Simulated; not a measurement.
A plane-wave DFT run (scalar-relativistic PAW potentials unless the input names others): input and command.

```yaml
crystal:
  lattice:
    - [4.6761094088, 0.0, 0.0]
    - [-2.3380547044, 4.0496295389, 0.0]
    - [0.0, 0.0, 7.4951384124]
  atoms:
    - { symbol: Ca, position: [0.0, 0.0, 0.0] }
    - { symbol: Mg, position: [0.3333333333, 0.6666666667, 0.6294512809] }
    - { symbol: Mg, position: [0.6666666667, 0.3333333333, 0.3705487191] }
    - { symbol: Bi, position: [0.3333333333, 0.6666666667, 0.236607936] }
    - { symbol: Bi, position: [0.6666666667, 0.3333333333, 0.763392064] }
basis:
  ecutwfc: "40 Ry/bohr"
kpoints:
  mp_grid: { grid: [9, 9, 6] }
hamiltonian:
  xc: lda
scf:
  occupations: { method: gaussian, width: 0.02 }
  max_iter: 75
output:
  forces: true
  eigenvalues: true
  stress: true
```

```bash
dft run input.yaml --threads 1 --pin off --max-ram 2560MiB --backend cpu --events-out ev --progress --plain --runs-dir out
```

**Question.** What will the program do with this input?

**Answer.** The program refuses it, because of a cutoff in the wrong unit (basis.ecutwfc: 420 → "40 Ry/bohr"). With the sound run's settings it is accepted.

Abridged log:
```
Error: YAML parse error: error: line 13 column 12: unknown unit factor `Ry/bohr`
  --> <input>:13:12
   |
11 |     - { symbol: Bi, position: [0.6666666667, 0.3333333333, 0.763392064] }
12 | basis:
13 |   ecutwfc: "40 Ry/bohr"
   |            ^ unknown unit factor `Ry/bohr`
14 | kpoints:
15 |   mp_grid: { grid: [9, 9, 6] }
   |
```